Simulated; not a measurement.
## TaNO: pressure against volume

Reference cell: an entry of the Crystallography Open Database (COD) whose atoms were relaxed with PBE, the cell held.

Space group C2/m (No. 12); a = 12.9862, b = 3.8909, c = 6.7254 Å, β = 107.41°.

| site | Wyckoff | site symmetry | x | y | z |
| --- | --- | --- | --- | --- | --- |
| Ta1 | 4i | m | 0.6028 | 0.0000 | 0.2076 |
| Ta3 | 4i | m | 0.3103 | 0.0000 | 0.1948 |
| N5 | 4i | m | 0.7595 | 0.0000 | 0.1482 |
| N7 | 4i | m | 0.4455 | 0.0000 | 0.1367 |
| O9 | 4i | m | 0.1338 | 0.0000 | 0.2110 |
| O11 | 4i | m | 0.3597 | 0.0000 | 0.4933 |

One atom of each set is listed; the run and its k-mesh use a cell of 12 atoms with edges of 6.78, 6.78, 6.73 Å.

All values are calculated (DFT, PBE, plane waves and PAW, scalar-relativistic, 420 eV cutoff, Γ-centred 8×8×5 k-points, Fermi–Dirac smearing 0.02 eV), not measured.

The cell is scaled uniformly, and the ions relax again at each size.

| V/V₀ | pressure (GPa) | gap on the k-mesh (eV) |
| --- | --- | --- |
| 0.94 | 19.4 | 2.32 |
| 0.96 | 13.7 | 2.31 |
| 0.98 | 8.3 | 2.27 |
| 1.00 | ? | ? |
| 1.02 | -1.1 | 2.19 |
| 1.04 | -5.1 | 2.13 |
| 1.06 | -8.7 | 2.05 |

Q: Estimate the row at V/V₀ = 1.00 and the bulk modulus.

A: pressure (GPa): 3.3; gap on the k-mesh (eV): 2.23. Worked: a parabola in ln(V/V₀) through the other 6 rows gives 3.4 GPa there. It crosses zero pressure at V/V₀ = 1.015, the equilibrium volume of this functional, where the bulk modulus is B = −dP/d ln V = 220 GPa. The shape of the cell is held, so in this non-cubic crystal both values are those of uniform scaling, and B is an upper bound to the hydrostatic one. The gap falls as the cell grows, from 2.32 to 2.05 eV, but not in even steps.

PBE gaps are too small, by a third to a half in many semiconductors; their changes with volume are better.

Timing: 7 timed runs behind this (inputs of 12 atoms) took 30 to 53 s of wall time each (median 38 s), on 4 threads of Intel Xeon 6975P-C (Granite Rapids). Launch command: `dft run input.yaml --threads 4 --pin off --max-ram 8192MiB --backend cpu --events-out ev --progress --plain --runs-dir out`. The hosts were shared with other jobs. The program was a development build.
